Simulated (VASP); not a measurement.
# RbCl (Pm-3m) in VASP: a series of runs, part 2 of 2

VASP 6.6.1. Earlier steps stand in the parts before.

### 4 Single point, LDA

This run uses another cell than the first one, of 30.41 Å³/atom, 0.950 times its volume.

Input file INCAR:

```
SYSTEM = RbCl
  PREC = Accurate
  ENCUT = 520
  EDIFF = 1E-6
  ISMEAR = 0
  SIGMA = 0.01
  LREAL = .False.
  LASPH = .True.
  NELM = 100
  ALGO = Normal
  ISIF = 2
  LWAVE = .False.
  LCHARG = .False.
  GGA = CA
  NBANDS = 15
```

Input file KPOINTS:

```
regular mesh
0
Gamma
  6 6 6
  0 0 0
```

Input file POSCAR:

```
RbCl
1.0
    3.9324571035      0.0000000000      0.0000000000
    0.0000000000      3.9324571035      0.0000000000
    0.0000000000      0.0000000000      3.9324571035
Rb Cl
1 1
Direct
    0.0000000000      0.0000000000      0.0000000000
    0.5000000000      0.5000000000      0.5000000000
```

Potentials or basis: VASP PAW LDA potentials, release 64 (Rb_sv, Cl).

Run with:

```console
cat potpaw_LDA.64/Rb_sv/POTCAR potpaw_LDA.64/Cl/POTCAR > POTCAR
mpirun -np 1 vasp_std > vasp.out
```

OUTCAR:

```text
SYSTEM = RbCl
   PREC = Accurate
   ENCUT = 520
   EDIFF = 1E-6
   ISMEAR = 0
   LREAL = .False.
   LASPH = .True.
   NELM = 100
   ISIF = 2
   GGA = CA

 ion  position               nearest neighbor table
   1  0.000  0.000  0.000-   2 3.41   2 3.41   2 3.41   2 3.41   2 3.41   2 3.41   2 3.41   2 3.41

   2  0.500  0.500  0.500-   1 3.41   1 3.41   1 3.41   1 3.41   1 3.41   1 3.41   1 3.41   1 3.41

  LATTYP: Found a simple cubic cell.
 ALAT       =     3.9324571035

  Lattice vectors:

 A1 = (   3.9324571035,   0.0000000000,   0.0000000000)
 A2 = (   0.0000000000,   3.9324571035,   0.0000000000)
 A3 = (   0.0000000000,   0.0000000000,   3.9324571035)

Analysis of symmetry for initial positions (statically):
=====================================================================
 Subroutine PRICEL returns:
 Original cell was already a primitive cell.

 Routine SETGRP: Setting up the symmetry group for a
 simple cubic supercell.

 Subroutine GETGRP returns: Found 48 space group operations
 (whereof 48 operations were pure point group operations)
 out of a pool of 48 trial point group operations.

The static configuration has the point symmetry O_h .

[... 171 lines left out ...]
      6      -1.0916      2.00000
      7      -1.0916      2.00000
      8      -1.0916      2.00000
      9       3.5534      0.00000
     10       4.9259      0.00000
     11       4.9259      0.00000
     12       9.8665      0.00000
     13       9.8665      0.00000
     14       9.8665      0.00000
[... 329 lines left out ...]
      2     -12.9767      2.00000
      3      -9.7147      2.00000
      4      -9.7147      2.00000
      5      -9.7147      2.00000
      6      -2.2796      2.00000
      7      -2.2796      2.00000
      8      -2.2796      2.00000
      9       8.3685      0.00000
     10       8.3685      0.00000
     11       8.3685      0.00000
     12       8.5429      0.00000
     13       8.5429      0.00000
     14       8.5429      0.00000
     15      12.4213      0.00000

------------------------ aborting loop because EDIFF is reached ----------------------------------------

  FORCE on cell =-STRESS in cart. coord.  units (eV):
  Direction    XX          YY          ZZ          XY          YZ          ZX
  --------------------------------------------------------------------------------------
  -------------------------------------------------------------------------------------
  Total       -0.8608935     -0.8608935     -0.8608935     -0.0000000      0.0000000      0.0000000
  in kB      -22.6813042    -22.6813042    -22.6813042     -0.0000000      0.0000000      0.0000000
  external PRESSURE =     -22.6813042 kB  Pullay stress =       0.0000000 kB

 VOLUME and BASIS-vectors are now :
 -----------------------------------------------------------------------------
  energy-cutoff  :      520.00
  volume of cell :       60.81
      direct lattice vectors                 reciprocal lattice vectors
     3.932457103  0.000000000  0.000000000     0.254293937  0.000000000  0.000000000
     0.000000000  3.932457103  0.000000000     0.000000000  0.254293937  0.000000000
     0.000000000  0.000000000  3.932457103     0.000000000  0.000000000  0.254293937

 POSITION                                       TOTAL-FORCE (eV/Angst)
 -----------------------------------------------------------------------------------
      0.00000      0.00000      0.00000         0.000000      0.000000      0.000000
      1.96623      1.96623      1.96623         0.000000      0.000000      0.000000
 -----------------------------------------------------------------------------------
    total drift:                                0.000000      0.000000     -0.000000

  FREE ENERGIE OF THE ION-ELECTRON SYSTEM (eV)
  ---------------------------------------------------
  free  energy   TOTEN  =        -7.2139829335 eV

  energy  without entropy=       -7.2139829335  energy(sigma->0) =       -7.21398293
```

OSZICAR:

```text
N       E                     dE             d eps       ncg     rms          rms(c)
DAV:   1     0.780553611797E+02    0.78055E+02   -0.71561E+03   600   0.949E+02
DAV:   2    -0.240119765810E+01   -0.80457E+02   -0.74029E+02   799   0.175E+02
DAV:   3    -0.742753211319E+01   -0.50263E+01   -0.50082E+01   834   0.433E+01
DAV:   4    -0.756368113396E+01   -0.13615E+00   -0.13614E+00   831   0.676E+00
DAV:   5    -0.756486179682E+01   -0.11807E-02   -0.11807E-02   872   0.577E-01    0.296E+00
DAV:   6    -0.726430978638E+01    0.30055E+00   -0.30638E-01   712   0.319E+00    0.228E+00
DAV:   7    -0.722026567144E+01    0.44044E-01   -0.67999E-02   761   0.165E+00    0.130E+00
DAV:   8    -0.721417812879E+01    0.60875E-02   -0.14068E-02   843   0.679E-01    0.188E-01
DAV:   9    -0.721395897067E+01    0.21916E-03   -0.96937E-04   782   0.176E-01    0.853E-02
DAV:  10    -0.721398311738E+01   -0.24147E-04   -0.16310E-04   789   0.826E-02    0.130E-02
DAV:  11    -0.721398293354E+01    0.18384E-06   -0.53335E-06   810   0.161E-02
   1 F= -.72139829E+01 E0= -.72139829E+01  d E =-.314144E-29
```

stdout:

```text
POSCAR found type information on POSCAR RbCl
 POSCAR found :  2 types and       2 ions
 scaLAPACK will be used
 LDA part: xc-table for (Slater(with rela. corr.)+CA(PZ))
 , standard interpolation
 POSCAR, INCAR and KPOINTS ok, starting setup
 FFT: planning ... GRIDC
 FFT: planning ... GRID_SOFT
 FFT: planning ... GRID
 WAVECAR not read
 entering main loop
```

Wall time 8.4 s (1 thread of Intel Xeon Platinum 8488C (Sapphire Rapids), shared host); peak memory 0.15 GiB.

What came out:

```
Free energy            : -7.2140 eV
Pressure               : -2.3 GPa
Band gap on the k mesh : 4.55 eV, indirect (least direct gap 4.64 eV)
```

Levels at points of the mesh, in eV from the valence-band top:
| k point | band 5 | band 6 | band 7 | band 8 | band 9 | band 10 | band 11 | band 12 |
| --- | --- | --- | --- | --- | --- | --- | --- | --- |
| (0.00, 0.00, 0.00) | -8.37 | -0.10 | -0.10 | -0.10 | 4.55 | 5.92 | 5.92 | 10.86 |
| (0.50, 0.00, 0.00) | -8.30 | -1.62 | -0.22 | -0.22 | 7.27 | 7.83 | 8.00 | 9.56 |
| (0.50, 0.50, 0.00) | -8.25 | -0.87 | -0.87 | 0.00 | 5.85 | 6.64 | 8.65 | 8.65 |
| (0.50, 0.50, 0.50) | -8.72 | -1.28 | -1.28 | -1.28 | 9.36 | 9.36 | 9.36 | 9.54 |

### 5 Summary

| task | level | potentials or basis | cell | cutoff (eV) | smearing | gap on the mesh (eV) | pressure (GPa) |
| --- | --- | --- | --- | --- | --- | --- | --- |
| single point | PBE | VASP PAW PBE potentials, release 64 (Rb_sv, Cl) | Pm-3m, 32.01 Å³/atom | 520 | fermi-dirac 0.02 eV | 4.76 | 0.0 |
| relaxation of cell and atoms | PBE | VASP PAW PBE potentials, release 64 (Rb_sv, Cl) | relaxed | 600 | fermi-dirac 0.02 eV | 4.76 | 0.0 |
| single point | LDA | VASP PAW LDA potentials, release 64 (Rb_sv, Cl) | Pm-3m, 30.41 Å³/atom | 520 | gaussian 0.01 eV | 4.55 | -2.3 |

Alike in all rows: no spin polarisation; k mesh 6 × 6 × 6.

Caveats: the volume moved by over 15 % at a fixed basis, so the end points are rough (some runs); the volume moved by +22 % from the deposited cell, more than functionals usually miss (some runs).

Total energies depend on the potentials used, so only differences within one code and one set of settings carry meaning.
